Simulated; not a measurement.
# CoPd (R-3m): a series of runs

Runs on CoPd. Level: LDA. Tasks: single point, equation of state.

All numbers are computed with an electronic-structure code; they aren't measurements. Logs are shortened: lines on timing, memory, paths and dates and some standing lists are left out, and cuts for length are marked.

**1. The structure**

Symmetry: R-3m, No. 166, trigonal system. The conventional cell has a = 2.692 Å, b = 2.692 Å, c = 12.882 Å, α = 90.00°, β = 90.00°, γ = 120.00°. Pd (site symmetry -3m) has 6 Co at 2.65 Å and 6 Pd at 2.69 Å as nearest neighbours. Co (site symmetry -3m) is surrounded by 6 Pd at 2.65 Å and 6 Co at 2.69 Å.

The cell comes from a database or a generator and needn't be the stable form of this composition.

**2. Single point, LDA, collinear spin, ferromagnetic start, 12.66 Å³/atom (volume scaled by 0.94)**

input.yaml

```yaml
crystal:
  lattice:
    - [1.3184573326, 0.7612116959, 4.2062637792]
    - [-1.3184573326, 0.7612116959, 4.2062637792]
    - [0.0, -1.5224233917, 4.2062637792]
  atoms:
    - { symbol: Pd, position: [0.5, 0.5, 0.5] }
    - { symbol: Co, position: [0.0, 0.0, 0.0], spin: 2.0 }
hamiltonian:
  xc: lda
  pseudopotentials: { kind: paw }
magnetization:
  spin_polarized: true
kpoints:
  mp_grid: { grid: [11, 11, 11] }
scf:
  occupations: { method: fermi_dirac, width: 0.05 }
output:
  forces: true
  stress: true
  eigenvalues: true
```

Potentials or basis: built-in PAW.

Started as:

```console
$ dft run input.yaml --threads 2 --pin off --max-ram 5632MiB --backend cpu --events-out ev --progress --plain --runs-dir out
```

The log of the run:

```text
Warning: RAYON_NUM_THREADS=2 ignored (pool sized by the plan → 2); use --threads N
basis.fft_grid_basis auto: the FFT boxes are laid along the combinations [[1, 0, -1], [0, 1, -1], [0, 0, 1]] of the cell's own vectors, 2.637, 2.637 and 4.473 Å long. The dense box has 18×18×30 points. Along the cell's own vectors, as sized, it would have 30×30×30, 2.78 times as many. Of the 12 symmetry operations that the crystal satisfies within crystal.symmetry.tolerance (time reversal apart; of a slab, those that keep its plane) the dense box along the cell's own vectors carries 12, and the one as laid loses 8 of those. basis.fft_grid_basis: typed keeps the cell's own vectors: state it where this run's energies or levels are differenced outside the engine with another run's, or held beside a run that keeps those vectors.
Engine: dft, x86_64-unknown-linux-gnu
Pseudopotentials: kind: paw
Pseudopotential: Pd, paw, valence charge 18, recommended cutoff 420 eV (normal), Pd.paw
Pseudopotential: Co, paw, valence charge 17, recommended cutoff 420 eV (normal), Co.paw
Functional definition: SPW92
  exchange = slater_x
  correlation = pw_c
Crystal: 2 atoms, lattice volume = 25.329 Å³
Basis set: ecut = 420 eV, 501 PW (Γ), FFT grids on a1−a3, a2−a3, a3
Bands: 23, of which v1, the nominal top of the filled ones, is band 18 counted from 1 (17 counted from 0)
Symmetry: 12 space group operations
Space group: R-3m (ITA 166), of the structure as read, at distance tolerance 2.9e-5 Å
Magnetic group: BNS 166.97 (UNI 1327), of the structure as read, at distance tolerance 2.9e-5 Å
k-points: 146 of 1331
Non-local potential: Pd, projectors of the file, l = 0: 2, l = 1: 2, l = 2: 2, l = 3: 1
Non-local potential: Co, projectors of the file, l = 0: 3, l = 1: 2, l = 2: 3, l = 3: 1
PAW form: soft (Blöchl's): semilocal exchange-correlation on the pseudo side does not see the compensation charge
PAW frozen core: Pd, regenerated for the run's functional, and the local potential with it (the file was generated under x = pbe(κ = 0.804, μ = 0.2195149727645171), c = pbe(β = 0.06672455060314922))
PAW frozen core: Co, regenerated for the run's functional, and the local potential with it (the file was generated under x = pbe(κ = 0.804, μ = 0.2195149727645171), c = pbe(β = 0.06672455060314922))
PAW one-centre angular grid: Pd, 590 points (default); XC on 64 Gauss nodes
PAW one-centre angular grid: Co, 590 points (default); XC on 64 Gauss nodes
Initial density: superposition of atomic densities (chi_scale 0.1, normalization cell)
Starting moments: Σ|m| = 2 μB on 1 of 2 sites
Initial wavefunctions: pseudopotential atomic-orbital guess
Functional: x = slater, c = lda
SCF iter   1: F=—  HF=-11908.764348 eV  |F-HF|=—  |Δ(HF+E_count)|=         —  Δρ=1.87e-1 (↑1.24e-1 ↓1.87e-1)  dr2=3.36e1  dr2_m=1.31e0  M=1.158 μB ∫|m|=1.194 μB  β_m=0.30  ethr=3.10e-3  ⟨swp⟩=5.6  Hψ=26575  notcnv=0
Mixer restart at iter 1: flushing history
preconditioner: auto → none  [metal: Δε(μ)=0.002 eV  Ē_g=9.310 eV  σ=0.050 eV  W_gap=0.01  n_scr=8 (ndim 8)  ℏωp=32.2 eV  f_vac=0.000  D(μ)=3.01/eV (n_scr^D=36)  sad-step TF]
SCF iter   2: F=—  HF=-11907.646597 eV  |F-HF|=—  |Δ(HF+E_count)|=    1.12e0  Δρ=6.85e-2 (↑4.19e-2 ↓6.85e-2)  dr2=5.86e0  dr2_m=5.05e-2  M=1.800 μB ∫|m|=1.860 μB  β_m=0.36  ethr=3.10e-3  ⟨swp⟩=2.9  Hψ=14862  notcnv=0  defer=59
SCF iter   3: F=—  HF=-11907.193642 eV  |F-HF|=—  |Δ(HF+E_count)|=   4.53e-1  Δρ=5.43e-2 (↑4.40e-2 ↓5.43e-2)  dr2=6.57e-1  dr2_m=3.59e-1  M=2.136 μB ∫|m|=2.232 μB  β_m=0.39  ethr=3.10e-3  ⟨swp⟩=2.9  Hψ=13631  notcnv=0  defer=59
SCF iter   4: F=—  HF=-11907.179385 eV  |F-HF|=—  |Δ(HF+E_count)|=   1.43e-2  Δρ=5.40e-2 (↑1.87e-2 ↓5.40e-2)  dr2=6.24e-1  dr2_m=1.99e-1  M=2.162 μB ∫|m|=2.271 μB  β_m=0.37  ethr=1.88e-3  ⟨swp⟩=2.4  Hψ=11523  notcnv=0  defer=85
SCF iter   5: F=—  HF=-11907.067207 eV  |F-HF|=—  |Δ(HF+E_count)|=   1.12e-1  Δρ=1.65e-2 (↑1.42e-2 ↓1.65e-2)  dr2=7.65e-3  dr2_m=5.26e-2  M=2.148 μB ∫|m|=2.263 μB  β_m=0.55  ethr=1.78e-3  ⟨swp⟩=2.1  Hψ=9228  notcnv=0  defer=85
SCF iter   6: F=—  HF=-11907.079062 eV  |F-HF|=—  |Δ(HF+E_count)|=   1.19e-2  Δρ=5.47e-3 (↑3.20e-3 ↓5.47e-3)  dr2=5.97e-3  dr2_m=2.99e-3  M=2.144 μB ∫|m|=2.276 μB  β_m=0.55  ethr=2.19e-5  ⟨swp⟩=2.0  Hψ=13958  notcnv=0  defer=85
SCF iter   7: F=—  HF=-11907.084878 eV  |F-HF|=—  |Δ(HF+E_count)|=         —  Δρ=4.66e-3 (↑3.15e-3 ↓4.66e-3)  dr2=6.36e-3  dr2_m=1.87e-3  M=2.143 μB ∫|m|=2.277 μB  β_m=0.55  ethr=1.71e-5  ⟨swp⟩=2.4  Hψ=8834  notcnv=0  defer=85
Mixer restart at iter 7: flushing history
SCF iter   8: F=—  HF=-11907.093474 eV  |F-HF|=—  |Δ(HF+E_count)|=   8.60e-3  Δρ=4.76e-3 (↑3.82e-3 ↓4.76e-3)  dr2=1.41e-2  dr2_m=2.86e-4  M=2.146 μB ∫|m|=2.283 μB  β_m=0.41  ethr=1.71e-5  ⟨swp⟩=2.1  Hψ=13408  notcnv=0  defer=85
SCF iter   9: F=—  HF=-11907.089694 eV  |F-HF|=—  |Δ(HF+E_count)|=   3.78e-3  Δρ=2.34e-3 (↑8.89e-4 ↓2.34e-3)  dr2=1.17e-3  dr2_m=4.97e-4  M=2.141 μB ∫|m|=2.278 μB  β_m=0.47  ethr=1.71e-5  ⟨swp⟩=2.2  Hψ=11900  notcnv=0  defer=85
SCF iter  10: F=—  HF=-11907.091018 eV  |F-HF|=—  |Δ(HF+E_count)|=   1.32e-3  Δρ=1.73e-3 (↑8.12e-4 ↓1.73e-3)  dr2=7.55e-4  dr2_m=1.68e-4  M=2.139 μB ∫|m|=2.277 μB  β_m=0.46  ethr=3.34e-6  ⟨swp⟩=1.7  Hψ=8748  notcnv=0  defer=85
SCF iter  11: F=—  HF=-11907.091283 eV  |F-HF|=—  |Δ(HF+E_count)|=   2.66e-4  Δρ=8.22e-4 (↑2.16e-4 ↓8.22e-4)  dr2=1.21e-4  dr2_m=6.08e-5  M=2.138 μB ∫|m|=2.277 μB  β_m=0.63  ethr=2.16e-6  ⟨swp⟩=2.0  Hψ=8425  notcnv=0  defer=85
SCF iter  12: F=—  HF=-11907.091290 eV  |F-HF|=—  |Δ(HF+E_count)|=   7.03e-6  Δρ=3.39e-4 (↑4.52e-5 ↓3.39e-4)  dr2=3.52e-5  dr2_m=5.74e-6  M=2.138 μB ∫|m|=2.277 μB  β_m=0.60  ethr=3.45e-7  ⟨swp⟩=2.1  Hψ=8825  notcnv=0  defer=85
SCF iter  13: F=—  HF=-11907.091291 eV  |F-HF|=—  |Δ(HF+E_count)|=   1.03e-6  Δρ=7.92e-5 (↑2.35e-5 ↓7.92e-5)  dr2=2.26e-6  dr2_m=2.08e-7  M=2.138 μB ∫|m|=2.277 μB  β_m=0.64  ethr=1.01e-7  ⟨swp⟩=1.2  Hψ=6780  notcnv=0  defer=85
SCF iter  14: F=—  HF=-11907.091291 eV  |F-HF|=—  |Δ(HF+E_count)|=   6.33e-8  Δρ=2.96e-6 (↑2.82e-6 ↓2.96e-6)  dr2=2.80e-9  dr2_m=1.08e-9  M=2.138 μB ∫|m|=2.277 μB  β_m=0.71  ethr=6.46e-9  ⟨swp⟩=1.8  Hψ=7347  notcnv=0  defer=85
SCF iter  15: F=-11907.091291 eV  HF=-11907.091291 eV  |F-HF|=1.08e-9  |Δ(HF+E_count)|=   5.16e-9  Δρ=2.17e-6 (↑8.13e-7 ↓2.17e-6)  dr2=1.40e-9  dr2_m=1.78e-10  M=2.138 μB ∫|m|=2.277 μB  ethr=7.99e-12  ⟨swp⟩=2.7  Hψ=21747  notcnv=0
SCF 1 converged in 15 iterations: F = -11907.091291 eV  dr2 = 1.40e-9
SCF converged after 15 iterations
Magnetization: 2.1381 μB (18.5690 up, 16.4310 down)
Absolute magnetization: 2.2772 μB (∫|ρ↑−ρ↓|, with the PAW one-centre terms)
Spin contamination: 0.0442 ħ² per cell (⟨S²⟩ above its minimum at these occupations)
Per-site moments (μB) at R_I (Å): [(0.32201215769510455, 1.0709867017214494), (1.878637292127605, 1.0709867017214494)]
Free energy (F): -11907.091291 eV
Harris-Foulkes:  -11907.091291 eV  (|F-HF|=1.08e-9)
Internal energy: -11907.074737 eV  (E = F + TS)
E sigma→0 (E₀):  -11907.083014 eV
Entropy (-TS):   -0.016554 eV (-8.277 meV/atom)
Fermi energy:    19.586604 eV
--- Per-component energies (eV) ---
  E_band       = -376.773363
  E_kinetic    = 966.312572
  E_local      = -4593.789271  (includes V_loc(G=0)·N_el)
  E_nonlocal   = 683.753164
  E_hartree    = 1902.102458
  E_xc         = -325.258849
  E_vxc        = -415.890838  (∫ρ·V_xc dr)
  E_paw        = -5075.578077  (= ΣΔE_a)
  E_vpaw       = -821.361425  (= ΣTr[D̂ρ^β])
  E_aug_tail   = 0.000194  (compensation charges beyond the density's cutoff)
  E_ewald      = -5465.715913
  E_core_change = 1.098984  (= ΣΔE_core)
  E_smearing   = -0.016554  (= −TS)
  E_closure    = 0.000000  (closes the sum)
  Σ components = -11907.091291   (vs F -11907.091291, Δ=0.00e0)
--- Forces (eV/Å), atoms counted from 1 ---
  atom   1  Pd    -0.00000000    -0.00000000     0.00000000
  atom   2  Co    -0.00000000     0.00000000    -0.00000000
  max |Σ_I F_I| component: 2.69e-28 eV/Å
--- Stress (GPa, compression-positive) ---
       -5.447194       0.000000      -0.000000
        0.000000      -5.447194       0.000000
       -0.000000       0.000000      -4.569501
  P = ⅓ Tr σ = -5.1546 GPa (-51.546 kbar)
--- Band table (eV; the first three rows and the last of 292) ---
  k-point 0 ↑: bands = ["-75.6999", "-65.1684", "-39.4418", "-39.2506", "-39.2506", "-31.0036", "-30.6590", "-30.6590", "11.0821", "13.5845", "15.9399", "15.9399", "16.6871", "16.6871", "16.7414", "17.9058", "17.9058", "18.9216", "18.9216", "19.8140", "26.3904", "36.6976", "38.9061"]
  k-point 1 ↑: bands = ["-75.6986", "-65.1632", "-39.4402", "-39.2612", "-39.2533", "-30.9987", "-30.6992", "-30.6686", "11.3672", "13.7897", "15.8030", "16.1216", "16.5208", "16.7564", "16.8091", "17.8166", "17.9407", "17.9671", "18.8553", "21.0453", "26.4748", "36.7540", "38.3572"]
  k-point 2 ↑: bands = ["-75.6950", "-65.1495", "-39.4359", "-39.2894", "-39.2603", "-30.9856", "-30.8062", "-30.6945", "12.1621", "14.2867", "15.5408", "16.0117", "16.5758", "16.9232", "16.9759", "17.1608", "17.6583", "18.0686", "18.6816", "22.6795", "26.8497", "34.3361", "37.5920"]
  k-point 145 ↓: bands = ["-73.5363", "-64.8979", "-37.3163", "-37.1735", "-37.1646", "-30.7078", "-30.4473", "-30.4167", "13.2386", "13.7301", "15.9451", "16.1899", "16.5891", "17.5784", "18.1170", "18.8173", "18.8918", "19.0116", "19.8250", "19.9657", "33.8329", "35.8488", "37.4241"]
```

It took 42 s on 2 threads of AMD EPYC (Zen 3), shared host; peak memory 0.45 GiB.

Results:

* Free energy: -11907.0913 eV
* Pressure: -5.2 GPa
* Band gap on the k mesh: none (metal or under the smearing width)
* Net moment: 2.14 μB per cell
* Absolute moment: 2.28 μB per cell
* Site moments: Pd +0.32; Co +1.88 μB

Caveat: the PAW data sets come from PBE, with cores solved anew for the run's functional, which leaves a small shift of forces and pressure.

**3. Single point, LDA, collinear spin, ferromagnetic start, 12.93 Å³/atom (volume scaled by 0.96)**

input.yaml, as its differences from that of step 2:

```diff
@@ -2,5 +2,5 @@
   lattice:
-    - [1.3184573326, 0.7612116959, 4.2062637792]
-    - [-1.3184573326, 0.7612116959, 4.2062637792]
-    - [0.0, -1.5224233917, 4.2062637792]
+    - [1.3277425493, 0.7665725182, 4.2358863311]
+    - [-1.3277425493, 0.7665725182, 4.2358863311]
+    - [0.0, -1.5331450365, 4.2358863311]
   atoms:
@@ -21 +21,5 @@
   eigenvalues: true
+  write_density: true
+  write_potential: true
+  elf: true
+  volumetric_format: npy
```

Potentials or basis: built-in PAW.

Started as:

```console
$ dft run input.yaml --threads 2 --pin off --max-ram 5632MiB --backend cpu --events-out ev --progress --plain --runs-dir out
```

It took 45 s on 2 threads of AMD EPYC (Zen 3), shared host; peak memory 0.45 GiB.

It converged, with:

| Item | Value |
| --- | --- |
| Free energy | -11907.0668 eV |
| Pressure | -9.3 GPa |
| Band gap on the k mesh | none (metal or under the smearing width) |
| Net moment | 2.15 μB per cell |
| Absolute moment | 2.29 μB per cell |
| Site moments | Pd +0.32; Co +1.90 μB |

Caveat: the PAW data sets come from PBE, with cores solved anew for the run's functional, which leaves a small shift of forces and pressure.

**4. Single point, LDA, collinear spin, ferromagnetic start, 13.20 Å³/atom (volume scaled by 0.98)**

input.yaml, as its differences from that of step 3:

```diff
@@ -2,5 +2,5 @@
   lattice:
-    - [1.3277425493, 0.7665725182, 4.2358863311]
-    - [-1.3277425493, 0.7665725182, 4.2358863311]
-    - [0.0, -1.5331450365, 4.2358863311]
+    - [1.3368996838, 0.7718593923, 4.2651002635]
+    - [-1.3368996838, 0.7718593923, 4.2651002635]
+    - [0.0, -1.5437187847, 4.2651002635]
   atoms:
```

Started as:

```console
$ dft run input.yaml --threads 2 --pin off --max-ram 5632MiB --backend cpu --events-out ev --progress --plain --runs-dir out
```

It took 44 s on 2 threads of AMD EPYC (Zen 3), shared host; peak memory 0.46 GiB.

Results (log left out):

| Item | Value |
| --- | --- |
| Free energy | -11907.0291 eV |
| Pressure | -13.0 GPa |
| Band gap on the k mesh | none (metal or under the smearing width) |
| Net moment | 2.16 μB per cell |
| Absolute moment | 2.31 μB per cell |
| Site moments | Pd +0.31; Co +1.92 μB |

Caveat: the PAW data sets come from PBE, with cores solved anew for the run's functional, which leaves a small shift of forces and pressure.

**5. Single point, LDA, collinear spin, ferromagnetic start, 13.47 Å³/atom**

input.yaml, as its differences from that of step 4:

```diff
@@ -2,5 +2,5 @@
   lattice:
-    - [1.3368996838, 0.7718593923, 4.2651002635]
-    - [-1.3368996838, 0.7718593923, 4.2651002635]
-    - [0.0, -1.5437187847, 4.2651002635]
+    - [1.3459330638, 0.7770748167, 4.2939193827]
+    - [-1.3459330638, 0.7770748167, 4.2939193827]
+    - [0.0, -1.5541496334, 4.2939193827]
   atoms:
```

Started as:

```console
$ dft run input.yaml --threads 2 --pin off --max-ram 5632MiB --backend cpu --events-out ev --progress --plain --runs-dir out
```

Wall time 48 s (2 threads of AMD EPYC (Zen 3), shared host); peak memory 0.46 GiB.

Results (log left out):

```yaml
Free_energy: -11906.9799 eV
Pressure: -16.2 GPa
Band_gap_on_the_k_mesh: none (metal or under the smearing width)
Net_moment: 2.17 μB per cell
Absolute_moment: 2.32 μB per cell
Site_moments: Pd +0.31; Co +1.93 μB
```

Caveat: the PAW data sets come from PBE, with cores solved anew for the run's functional, which leaves a small shift of forces and pressure.

**6. Single point, LDA, collinear spin, ferromagnetic start, 13.74 Å³/atom (volume scaled by 1.02)**

input.yaml, as its differences from that of step 5:

```diff
@@ -2,5 +2,5 @@
   lattice:
-    - [1.3459330638, 0.7770748167, 4.2939193827]
-    - [-1.3459330638, 0.7770748167, 4.2939193827]
-    - [0.0, -1.5541496334, 4.2939193827]
+    - [1.3548467876, 0.7822211575, 4.3223567636]
+    - [-1.3548467876, 0.7822211575, 4.3223567636]
+    - [0.0, -1.564442315, 4.3223567636]
   atoms:
```

Potentials or basis: built-in PAW.

Started as:

```console
$ dft run input.yaml --threads 2 --pin off --max-ram 5632MiB --backend cpu --events-out ev --progress --plain --runs-dir out
```

It took 45 s on 2 threads of AMD EPYC (Zen 3), shared host; peak memory 0.46 GiB.

It converged, with:

* Free energy: -11906.9205 eV
* Pressure: -19.0 GPa
* Band gap on the k mesh: none (metal or under the smearing width)
* Net moment: 2.17 μB per cell
* Absolute moment: 2.33 μB per cell
* Site moments: Pd +0.30; Co +1.95 μB

Caveat: the PAW data sets come from PBE, with cores solved anew for the run's functional, which leaves a small shift of forces and pressure.

**7. Single point, LDA, collinear spin, ferromagnetic start, 14.01 Å³/atom (volume scaled by 1.04)**

input.yaml, as its differences from that of step 6:

```diff
@@ -2,5 +2,5 @@
   lattice:
-    - [1.3548467876, 0.7822211575, 4.3223567636]
-    - [-1.3548467876, 0.7822211575, 4.3223567636]
-    - [0.0, -1.564442315, 4.3223567636]
+    - [1.3636447405, 0.787300658, 4.3504248018]
+    - [-1.3636447405, 0.787300658, 4.3504248018]
+    - [0.0, -1.574601316, 4.3504248018]
   atoms:
```

Started as:

```console
$ dft run input.yaml --threads 2 --pin off --max-ram 5632MiB --backend cpu --events-out ev --progress --plain --runs-dir out
```

Wall time 44 s (2 threads of AMD EPYC (Zen 3), shared host); peak memory 0.47 GiB.

The run converged. Its results:

| Item | Value |
| --- | --- |
| Free energy | -11906.8523 eV |
| Pressure | -21.5 GPa |
| Band gap on the k mesh | none (metal or under the smearing width) |
| Net moment | 2.18 μB per cell |
| Absolute moment | 2.34 μB per cell |
| Site moments | Pd +0.29; Co +1.96 μB |

Caveat: the PAW data sets come from PBE, with cores solved anew for the run's functional, which leaves a small shift of forces and pressure.

**8. Single point, LDA, collinear spin, ferromagnetic start, 14.28 Å³/atom (volume scaled by 1.06)**

input.yaml

```yaml
crystal:
  lattice:
    - [1.37233061, 0.7923154471, 4.378135261]
    - [-1.37233061, 0.7923154471, 4.378135261]
    - [0.0, -1.5846308942, 4.378135261]
  atoms:
    - { symbol: Pd, position: [0.5, 0.5, 0.5] }
    - { symbol: Co, position: [0.0, 0.0, 0.0], spin: 2.0 }
hamiltonian:
  xc: lda
  pseudopotentials: { kind: paw }
magnetization:
  spin_polarized: true
kpoints:
  mp_grid: { grid: [11, 11, 11] }
scf:
  occupations: { method: fermi_dirac, width: 0.05 }
output:
  forces: true
  stress: true
  eigenvalues: true
```

Started as:

```console
$ dft run input.yaml --threads 2 --pin off --max-ram 5632MiB --backend cpu --events-out ev --progress --plain --runs-dir out
```

Wall time 43 s (2 threads of AMD EPYC (Zen 3), shared host); peak memory 0.47 GiB.

Results (log left out):

* Free energy: -11906.7764 eV
* Pressure: -23.6 GPa
* Band gap on the k mesh: none (metal or under the smearing width)
* Net moment: 2.18 μB per cell
* Absolute moment: 2.35 μB per cell
* Site moments: Pd +0.29; Co +1.97 μB

Caveat: the PAW data sets come from PBE, with cores solved anew for the run's functional, which leaves a small shift of forces and pressure.

**9. Equation of state, LDA, collinear spin, ferromagnetic start**

Potentials or basis: built-in PAW.

No new run: the results of the series are fitted here.

Results:

```
Equilibrium volume                        : 12.38 Å³/atom (rough: see the caveat)
Bulk modulus at fixed shape and positions : 236 GPa (rough)
```

Energy against volume, from the lowest point:
```csv
volume (Å³/atom),energy (meV/atom)
12.665,0.00
12.934,12.26
13.203,31.10
13.473,55.72
13.742,85.40
14.012,119.51
14.281,157.45
```

Caveat: the minimum lies near or beyond the end of the volumes run; the cell was scaled at fixed shape and fractional positions, which overstates the stiffness of a crystal with free parameters, most of all of layers and chains.
